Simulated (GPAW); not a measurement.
The system is TaRu.

```
Ta Ru
1.0
     3.18700    0.00000    0.00000
     0.00000    3.18700    0.00000
     0.00000    0.00000    3.18700
Ta Ru
1 1
Direct
  0.50000 0.50000 0.50000
  0.00000 0.00000 0.00000
```

| Quantity | Value |
| --- | --- |
| Program | GPAW 26.7.0 |
| Task | relaxation of cell and atoms |
| Functional | PBEsol |
| Dispersion | D3(BJ)+ATM |
| Potentials or basis | PAW data sets generated in the run's folder for this functional |
| Cutoff | 600 eV |
| Basis | pw |
| k mesh | 8 × 8 × 8 |
| Occupations | fermi-dirac, width 0.05 eV |
| Spin | no spin polarisation |

At the start: pressure -15.6 GPa; volume 16.19 Å³/atom.

Question: How do energy, volume and symmetry change on relaxing?

Answer: Over 4 steps the energy falls by 50.0 meV/atom and the volume is 15.20 Å³/atom (-6.1 %); space group Pm-3m (No. 221, to 0.05 Å).

The path:
```
step  energy change (eV)  largest force (eV/Å)  pressure (GPa)  volume (Å³)
   1              0.0000                0.0000          -15.58        32.37
   2             -0.0784                0.0000           -7.72        31.30
   3             -0.0998                0.0000            0.62        30.34
   4             -0.1000                0.0000           -0.02        30.41
```

Final structure:
```xyz
2
Lattice="3.1213 0.0000 0.0000 0.0000 3.1213 0.0000 0.0000 0.0000 3.1213" Properties=species:S:1:pos:R:3 pbc="T T T"
Ta    1.5606    1.5606    1.5606
Ru    0.0000    0.0000    0.0000
```

Caveat: the real-space grid changes only in steps as the cell moves; pairwise dispersion overbinds metals, which lowers pressure and volume.

Cost: the GPAW run behind this (2 atoms in its input) took 35 s on one thread of AMD EPYC 9R45 (Zen 5). The host was shared with other jobs, which can slow a run.
